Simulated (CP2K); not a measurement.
# Mo2N (I4_1/amd) in CP2K: reference runs

How does Mo2N come out in PBE? The cell is run as given and disturbed.

Everything below comes from runs of CP2K 2026.2. Logs are shortened: lines on timing, memory, paths and dates and some standing lists are left out, and cuts for length are marked.

## 1. Starting point

The structure is tetragonal, space group I4_1/amd (No. 141). Conventional cell: a = 4.200 Å, b = 4.200 Å, c = 8.000 Å, α = 90.00°, β = 90.00°, γ = 90.00°. Around Mo (site symmetry 2mm) lie 3 N at 2.06 to 2.10 Å. N (site symmetry -4m2) has 6 Mo at 2.06 to 2.10 Å as nearest neighbours.

## 2. Single point, PBE

mo2n_scf.inp

```
&GLOBAL
  PROJECT mo2n_scf
  RUN_TYPE ENERGY_FORCE
  PRINT_LEVEL LOW
&END GLOBAL
&FORCE_EVAL
  METHOD QS
  STRESS_TENSOR ANALYTICAL
  &DFT
    BASIS_SET_FILE_NAME BASIS_MOLOPT_UZH
    POTENTIAL_FILE_NAME POTENTIAL_UZH
    &MGRID
      CUTOFF 450
      REL_CUTOFF 60
      NGRIDS 5
    &END MGRID
    &QS
      METHOD GPW
      EPS_DEFAULT 1.0E-10
    &END QS
    &KPOINTS
      SCHEME MONKHORST-PACK 9 9 9
      GAMMA_CENTERED T
      SYMMETRY T
      SYMMETRY_BACKEND SPGLIB
    &END KPOINTS
    &SCF
      SCF_GUESS ATOMIC
      EPS_SCF 1.0E-6
      MAX_SCF 100
      ADDED_MOS 30
      CHOLESKY OFF
      EPS_EIGVAL 1.0E-7
      &DIAGONALIZATION ON
        ALGORITHM STANDARD
      &END DIAGONALIZATION
      &MIXING ON
        METHOD BROYDEN_MIXING
        ALPHA 0.4
        BETA 1.5
        NBUFFER 8
      &END MIXING
      &SMEAR ON
        METHOD FERMI_DIRAC
        ELECTRONIC_TEMPERATURE [K] 580.226
      &END SMEAR
    &END SCF
    &XC
      &XC_FUNCTIONAL PBE
      &END XC_FUNCTIONAL
    &END XC
    &PRINT
      &KPOINTS ON
      &END KPOINTS
      &MULLIKEN ON
      &END MULLIKEN
      &MO ON
        ENERGIES T
        OCCUPATION_NUMBERS T
        &EACH
          QS_SCF 0
        &END EACH
        ADD_LAST NUMERIC
      &END MO
      &LOWDIN ON
      &END LOWDIN
      &HIRSHFELD ON
        SHAPE_FUNCTION DENSITY
      &END HIRSHFELD
    &END PRINT
  &END DFT
  &SUBSYS
    &CELL
      ABC 4.9819674828 4.9819674829 4.9819674828
      ALPHA_BETA_GAMMA 130.1387955617 130.1387955612 73.1849746380
      PERIODIC XYZ
    &END CELL
    &COORD
      SCALED
      Mo  0.7420000000 0.7420000000 0.0000000000
      Mo  0.4920000000 0.9920000000 0.5000000000
      Mo  0.0080000000 0.5080000000 0.5000000000
      Mo  0.2580000000 0.2580000000 0.0000000000
      N   0.7500000000 0.2500000000 0.5000000000
      N   0.0000000000 0.0000000000 0.0000000000
    &END COORD
    &KIND Mo
      BASIS_SET TZVP-MOLOPT-PBE-GTH-q14
      POTENTIAL GTH-PBE-q14
    &END KIND
    &KIND N
      BASIS_SET TZVP-MOLOPT-PBE-GTH-q5
      POTENTIAL GTH-PBE-q5
    &END KIND
    &PRINT
      &ATOMIC_COORDINATES ON
      &END ATOMIC_COORDINATES
      &CELL ON
      &END CELL
    &END PRINT
  &END SUBSYS
  &PRINT
    &FORCES ON
    &END FORCES
    &STRESS_TENSOR ON
    &END STRESS_TENSOR
  &END PRINT
&END FORCE_EVAL
```

Potentials or basis: POTENTIAL_UZH Mo GTH-PBE-q14, N GTH-PBE-q5; TZVP-MOLOPT-PBE-GTH basis.

Run with:

```sh
$ OMP_NUM_THREADS=1 mpirun -n 2 cp2k.psmp -i mo2n_scf.inp -o mo2n_scf.out
```

mo2n_scf.out:

```text

 CP2K| version string:                                       CP2K version 2026.2
 CP2K| Input file name                                              mo2n_scf.inp

 GLOBAL| Force Environment number                                              1
 GLOBAL| Basis set file name                                    BASIS_MOLOPT_UZH
 GLOBAL| Potential file name                                       POTENTIAL_UZH
 GLOBAL| MM Potential file name                                     MM_POTENTIAL
 GLOBAL| Coordinate file name                                      __STD_INPUT__
 GLOBAL| Method name                                                        CP2K
 GLOBAL| Project name                                                   mo2n_scf
 GLOBAL| Run type                                                   ENERGY_FORCE
 GLOBAL| FFT library                                                       FFTW3
 GLOBAL| Diagonalization library                                       ScaLAPACK
 GLOBAL| Cholesky decomposition library                                ScaLAPACK
 GLOBAL| DGEMM library                                                      BLAS
 GLOBAL| Direct generalized diagonalization requested                          F
 GLOBAL| Matrix multiplication library                                 ScaLAPACK
 GLOBAL| Global print level                                                  LOW
 GLOBAL| Total number of message passing processes                             2
 GLOBAL| Number of threads for this process                                    1
 GLOBAL| CPU model name            Intel(R) Xeon(R) Platinum 8175M CPU @ 2.50GHz

 CELL| Volume [angstrom^3]:                                            70.560000
 CELL| Vector a [angstrom]:       4.982     0.000     0.000   |a| =     4.981967
 CELL| Vector b [angstrom]:       1.441     4.769     0.000   |b| =     4.981967
 CELL| Vector c [angstrom]:      -3.212    -2.384     2.970   |c| =     4.981967
 CELL| Angle (b,c), alpha [degree]:                                   130.138796
 CELL| Angle (a,c), beta  [degree]:                                   130.138796
 CELL| Angle (a,b), gamma [degree]:                                    73.184975
 CELL| Numerically orthorhombic:                                              NO
 CELL| Periodicity                                                           XYZ

 CELL_REF| Volume [angstrom^3]:                                        70.560000
 CELL_REF| Vector a [angstrom     4.982     0.000     0.000   |a| =     4.981967
 CELL_REF| Vector b [angstrom     1.441     4.769     0.000   |b| =     4.981967
 CELL_REF| Vector c [angstrom    -3.212    -2.384     2.970   |c| =     4.981967
 CELL_REF| Angle (b,c), alpha [degree]:                               130.138796
 CELL_REF| Angle (a,c), beta  [degree]:                               130.138796
 CELL_REF| Angle (a,b), gamma [degree]:                                73.184975
 CELL_REF| Numerically orthorhombic:                                          NO
 CELL_REF| Periodicity                                                       XYZ
[... 9 lines left out ...]
 TOTAL NUMBERS AND MAXIMUM NUMBERS

  Total number of            - Atomic kinds:                                   2
                             - Atoms:                                          6
                             - Shell sets:                                     6
                             - Shells:                                        58
                             - Primitive Cartesian functions:                 34
[... 1103 lines left out ...]
 MO|     62               1.421828              38.689897               0.000000
 MO|     63               1.436419              39.086936               0.000000
 MO| Sum:                                                              64.134674
 MO| E(Fermi):            0.656977 a.u.         17.877260 eV

 [... the levels of further k-points ...]

 !-----------------------------------------------------------------------------!
                     Mulliken Population Analysis

 #  Atom  Element  Kind  Atomic population                           Net charge
       1     Mo       1         13.321881                              0.678119
       2     Mo       1         13.321879                              0.678121
       3     Mo       1         13.321880                              0.678120
       4     Mo       1         13.321879                              0.678121
       5     N        2          6.356239                             -1.356239
       6     N        2          6.356241                             -1.356241
 # Total charge                             66.000000                  0.000000

 !-----------------------------------------------------------------------------!

 !-----------------------------------------------------------------------------!
                           Hirshfeld Charges

  #Atom  Element  Kind  Ref Charge     Population                    Net charge
      1       Mo     1      14.000         13.831                         0.169
      2       Mo     1      14.000         13.831                         0.169
      3       Mo     1      14.000         13.831                         0.169
      4       Mo     1      14.000         13.831                         0.169
      5       N      2       5.000          5.339                        -0.339
      6       N      2       5.000          5.339                        -0.339

  Total Charge                                                            0.000
 !-----------------------------------------------------------------------------!

 LOWDIN POPULATION ANALYSIS

 #  Atom  Element  Kind  Atomic population                           Net charge
       1     Mo       1         14.314782                             -0.314782
       2     Mo       1         14.143230                             -0.143230
       3     Mo       1         14.314782                             -0.314782
       4     Mo       1         14.143230                             -0.143230
       5     N        2          4.541988                              0.458012
       6     N        2          4.541988                              0.458012
 # Total charge                             66.000000                  0.000000

 ENERGY| Total FORCE_EVAL ( QS ) energy [hartree]           -291.244164874787486

 FORCES| Atomic forces [hartree/bohr]
 FORCES|   Atom     x               y               z               |f|
 FORCES|      1 -8.23426452E-03 -6.11362881E-03  1.23095903E-09   1.02557091E-02
 FORCES|      2 -8.23426457E-03 -6.11363136E-03 -5.50848695E-09   1.02557107E-02
 FORCES|      3  8.23426095E-03  6.11362641E-03 -7.41369301E-10   1.02557048E-02
 FORCES|      4  8.23426314E-03  6.11362962E-03  4.00394075E-09   1.02557085E-02
 FORCES|      5 -2.04851207E-10  2.16958081E-09 -3.14737050E-09   3.82818311E-09
 FORCES|      6  5.27770355E-09  2.00511061E-09  4.15986481E-09   7.01278109E-09
 FORCES| Sum     6.91723344E-11  3.72565485E-11 -2.46216401E-12
 FORCES| Total atomic force                                       7.86061353E-11

 STRESS| Analytical stress tensor [bar]
 STRESS|                        x                   y                   z
 STRESS|      x        1.39038555727E+05   2.46789456769E+03  -3.32957301485E+00
 STRESS|      y        2.46789456769E+03   1.37546898515E+05  -2.46678849939E+00
 STRESS|      z       -3.32957301485E+00  -2.46678849939E+00   1.35711412960E+05
 STRESS| 1/3 Trace                                             1.37432289067E+05
 STRESS| Determinant                                           2.59456222285E+15

 STRESS| Eigenvectors and eigenvalues of the analytical stress tensor [bar]
 STRESS|                        1                   2                   3
 STRESS| Eigenvalues   1.35711409626E+05   1.35714595263E+05   1.40870862313E+05
 STRESS|      x           0.001437099027     -0.596115079317      0.802897718864
 STRESS|      y          -0.000588302856      0.802897905031      0.596116270535
 STRESS|      z           0.999998794322      0.001329025133     -0.000803147595
```

It took 7.4 min on 2 MPI ranks of Intel Xeon Platinum 8175M at 2.50GHz (Skylake/Cascade Lake), shared host.

Results:

| Property | Result |
| --- | --- |
| Free energy | -7925.1568 eV |
| Pressure | 13.7 GPa |
| Largest force | 0.527 eV/Å |
| Band gap on the k mesh | none (metal or under the smearing width) |
| Mulliken charges | Mo +0.68; N -1.36 e |
| Hirshfeld charges | Mo +0.17; N -0.34 e |

Forces on the atoms (eV/Å):
```
Mo  -0.423 -0.314  0.000
Mo  -0.423 -0.314  0.000
Mo   0.423  0.314  0.000
Mo   0.423  0.314  0.000
N    0.000  0.000  0.000
N    0.000  0.000  0.000
```

Levels at points of the mesh, in eV from the Fermi level:
| k point | band 31 | band 32 | band 33 | band 34 | band 35 | band 36 |
| --- | --- | --- | --- | --- | --- | --- |
| (0.00, 0.00, 0.00) | -0.89 | -0.89 | -0.68 | -0.68 | -0.29 | 0.26 |

Caveat: Mulliken charges move with the basis; the basis of atomic orbitals isn't converged, which shifts pressures, moduli and gaps.

## 3. Single point, PBE (atoms moved at random, drawn with an rms of 0.05 Å)

Edit mo2n_scf.inp of step 2 so:

```diff
@@ -69,2 +69,11 @@
       &END HIRSHFELD
+      &E_DENSITY_CUBE ON
+        STRIDE 1
+      &END E_DENSITY_CUBE
+      &V_HARTREE_CUBE ON
+        STRIDE 1
+      &END V_HARTREE_CUBE
+      &ELF_CUBE ON
+        STRIDE 1
+      &END ELF_CUBE
     &END PRINT
@@ -79,8 +88,8 @@
       SCALED
-      Mo  0.7420000000 0.7420000000 0.0000000000
-      Mo  0.4920000000 0.9920000000 0.5000000000
-      Mo  0.0080000000 0.5080000000 0.5000000000
-      Mo  0.2580000000 0.2580000000 0.0000000000
-      N   0.7500000000 0.2500000000 0.5000000000
-      N   0.0000000000 0.0000000000 0.0000000000
+      Mo  0.7437510000 0.7561380000 0.0132980000
+      Mo  0.4902000000 0.9865790000 0.4979610000
+      Mo  0.0242820000 0.5131620000 0.5114990000
+      Mo  0.2651660000 0.2524630000 0.0080640000
+      N   0.7374520000 0.2382720000 0.4769300000
+      N   0.0058930000 -0.0117480000 -0.0043420000
     &END COORD
```

Potentials or basis: POTENTIAL_UZH Mo GTH-PBE-q14, N GTH-PBE-q5; TZVP-MOLOPT-PBE-GTH basis.

Run with:

```sh
$ OMP_NUM_THREADS=1 mpirun -n 2 cp2k.psmp -i mo2n_scf.inp -o mo2n_scf.out
```

mo2n_scf.out:

```text

 CP2K| version string:                                       CP2K version 2026.2
 CP2K| Input file name                                              mo2n_scf.inp

 GLOBAL| Force Environment number                                              1
 GLOBAL| Basis set file name                                    BASIS_MOLOPT_UZH
 GLOBAL| Potential file name                                       POTENTIAL_UZH
 GLOBAL| MM Potential file name                                     MM_POTENTIAL
 GLOBAL| Coordinate file name                                      __STD_INPUT__
 GLOBAL| Method name                                                        CP2K
 GLOBAL| Project name                                                   mo2n_scf
 GLOBAL| Run type                                                   ENERGY_FORCE
 GLOBAL| FFT library                                                       FFTW3
 GLOBAL| Diagonalization library                                       ScaLAPACK
 GLOBAL| Cholesky decomposition library                                ScaLAPACK
 GLOBAL| DGEMM library                                                      BLAS
 GLOBAL| Direct generalized diagonalization requested                          F
 GLOBAL| Matrix multiplication library                                 ScaLAPACK
 GLOBAL| Global print level                                                  LOW
 GLOBAL| Total number of message passing processes                             2
 GLOBAL| Number of threads for this process                                    1
 GLOBAL| CPU model name            Intel(R) Xeon(R) Platinum 8175M CPU @ 2.50GHz

 CELL| Volume [angstrom^3]:                                            70.560000
 CELL| Vector a [angstrom]:       4.982     0.000     0.000   |a| =     4.981967
 CELL| Vector b [angstrom]:       1.441     4.769     0.000   |b| =     4.981967
 CELL| Vector c [angstrom]:      -3.212    -2.384     2.970   |c| =     4.981967
 CELL| Angle (b,c), alpha [degree]:                                   130.138796
 CELL| Angle (a,c), beta  [degree]:                                   130.138796
 CELL| Angle (a,b), gamma [degree]:                                    73.184975
 CELL| Numerically orthorhombic:                                              NO
 CELL| Periodicity                                                           XYZ

 CELL_REF| Volume [angstrom^3]:                                        70.560000
 CELL_REF| Vector a [angstrom     4.982     0.000     0.000   |a| =     4.981967
 CELL_REF| Vector b [angstrom     1.441     4.769     0.000   |b| =     4.981967
 CELL_REF| Vector c [angstrom    -3.212    -2.384     2.970   |c| =     4.981967
 CELL_REF| Angle (b,c), alpha [degree]:                               130.138796
[... 1143 lines left out ...]
       5     N        2          6.302029                             -1.302029
       6     N        2          6.342354                             -1.342354
 # Total charge                             66.000000                  0.000000

 !-----------------------------------------------------------------------------!

 !-----------------------------------------------------------------------------!
                           Hirshfeld Charges

  #Atom  Element  Kind  Ref Charge     Population                    Net charge
      1       Mo     1      14.000         13.828                         0.172
      2       Mo     1      14.000         13.832                         0.168
      3       Mo     1      14.000         13.836                         0.164
      4       Mo     1      14.000         13.827                         0.173
      5       N      2       5.000          5.337                        -0.337
      6       N      2       5.000          5.340                        -0.340

  Total Charge                                                            0.000
 !-----------------------------------------------------------------------------!

 LOWDIN POPULATION ANALYSIS

 #  Atom  Element  Kind  Atomic population                           Net charge
       1     Mo       1         14.236352                             -0.236352
       2     Mo       1         14.221061                             -0.221061
       3     Mo       1         14.219243                             -0.219243
       4     Mo       1         14.233577                             -0.233577
       5     N        2          4.541546                              0.458454
       6     N        2          4.548221                              0.451779
 # Total charge                             66.000000                  0.000000

               ----- ELF is computed on the real space grid -----

 ELF is written in Cube    file format to the file:

 mo2n_scf-ELF_S1-1_0.cube

 ENERGY| Total FORCE_EVAL ( QS ) energy [hartree]           -291.239134460788023

 FORCES| Atomic forces [hartree/bohr]
 FORCES|   Atom     x               y               z               |f|
 FORCES|      1  6.79171362E-04 -2.77733843E-02 -1.96841003E-02   3.40482886E-02
 FORCES|      2 -1.30692457E-03 -3.06716661E-03  9.84215322E-03   1.03915130E-02
 FORCES|      3 -8.35286622E-04 -4.64607102E-03 -5.62278087E-03   7.34161729E-03
 FORCES|      4  3.56542850E-03  2.54741838E-02 -1.29000931E-02   2.87760095E-02
 FORCES|      5  3.88168749E-03  3.28980638E-03  2.70615328E-02   2.75357383E-02
 FORCES|      6 -5.98220872E-03  6.73465478E-03  1.33562579E-03   9.10638746E-03
 FORCES| Sum     1.86743866E-06  1.20229815E-05  3.23375159E-05
 FORCES| Total atomic force                                       3.45507503E-05

 STRESS| Analytical stress tensor [bar]
 STRESS|                        x                   y                   z
 STRESS|      x        1.57719828853E+05  -1.79229348460E+04  -1.04812454156E+03
 STRESS|      y       -1.79229348460E+04   1.40911370208E+05   2.44328493475E+03
 STRESS|      z       -1.04812454156E+03   2.44328493475E+03   1.57037413688E+05
 STRESS| 1/3 Trace                                             1.51889537583E+05
 STRESS| Determinant                                           3.43863078716E+15

 STRESS| Eigenvectors and eigenvalues of the analytical stress tensor [bar]
 STRESS|                        1                   2                   3
 STRESS| Eigenvalues   1.29438212029E+05   1.56730858009E+05   1.69499542711E+05
 STRESS|      x           0.533054233696      0.176198243085      0.827530883456
 STRESS|      y           0.844323810656     -0.047774293921     -0.533699278246
 STRESS|      z          -0.054502171508      0.983194688744     -0.174234661669
```

Run time: 13 min. Hardware: 2 MPI ranks of Intel Xeon Platinum 8175M at 2.50GHz (Skylake/Cascade Lake), shared host.

Results:

| Item | Value |
| --- | --- |
| Free energy | -7925.0199 eV |
| Pressure | 15.2 GPa |
| Largest force | 1.751 eV/Å |
| Band gap on the k mesh | none (metal or under the smearing width) |
| Mulliken charges | Mo +0.66; N -1.30, -1.34 e |
| Hirshfeld charges | Mo +0.17, +0.16; N -0.34 e |

Forces on the atoms (eV/Å):
```
Mo   0.035 -1.428 -1.012
Mo  -0.067 -0.158  0.506
Mo  -0.043 -0.239 -0.289
Mo   0.183  1.310 -0.663
N    0.200  0.169  1.392
N   -0.308  0.346  0.069
```

Levels at points of the mesh, in eV from the Fermi level:
```
           k point  band 29  band 30  band 31  band 32  band 33  band 34  band 35  band 36  band 37  band 38
(0.00, 0.00, 0.00)    -2.17    -1.70    -1.20    -0.91    -0.75    -0.61    -0.04     0.44     1.90     2.37
```

Caveat: Mulliken charges move with the basis; the basis of atomic orbitals isn't converged, which shifts pressures, moduli and gaps.
